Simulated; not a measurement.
Space group R-3m:H (No. 166). a = 3.453 Å, b = 3.453 Å, c = 17.177 Å, α = 90.00°, β = 90.00°, γ = 120.00°
```tsv
atom	site	symmetry	x	y	z
Ni	3a	-3m	0.0000	0.0000	0.0000
Cl	6c	3m	0.3333	0.6667	0.9238
```

Equation of state of this NiCl$_{2}$ structure (not necessarily the ground state), with shape and atoms relaxed at each volume where symmetry leaves them free. Computed with an electronic-structure code, DFT PBE+D3(BJ), scalar-relativistic, plane waves, PAW.

Settings: cutoff 420 eV, Γ-centred mesh 10×10×6 on the computed 3-atom cell, Gaussian smearing of 0.02 eV; collinear spin.

| V (Å³/atom) | E − E(largest V) (meV/atom) | P (GPa) | gap on mesh (eV) |
| --- | --- | --- | --- |
| 17.348 | 22.73 | 5.23 | 0.87 |
| 17.940 | 7.07 | 3.34 | 0.94 |
| 18.531 | -2.43 | 1.88 | 1.00 |
| 19.122 | -7.23 | 0.79 | 1.05 |
| 19.714 | -8.57 | 0.00 | 1.08 |
| 20.305 | -7.48 | -0.55 | 1.10 |
| 20.897 | -4.85 | -0.86 | 1.12 |
| 21.685 | 0.00 | -1.06 | 1.13 |

Task: Fit a third-order Birch–Murnaghan equation to E(V).

Result: V0 = 19.72 Å³/atom, B0 = 21 GPa, B0' = 11.5. B0' is unusual or poorly fixed by this range.

The cell holds one magnetic atom, so it can only be ferromagnetic; an antiferromagnetic order may lie lower. An atom lies near a switch of its D3 coefficient C6 between reference coordination numbers, so the dispersion energy changes steeply there and can make or shift the minimum.

Wall times with 3 atoms in the input, where recorded: PBE+D3(BJ) fixed-volume relaxation (7 runs), 56 to 90 s each; PBE+D3(BJ) cell relaxation, 65 s. They ran on one thread of Intel Xeon 6975P-C (Granite Rapids). Launch command: `dft run input.yaml --threads 1 --pin off --max-ram 2560MiB --backend cpu --events-out ev --progress --plain --runs-dir out`. Each time covers all that its run computed. The hosts were shared, and the program was a development build.
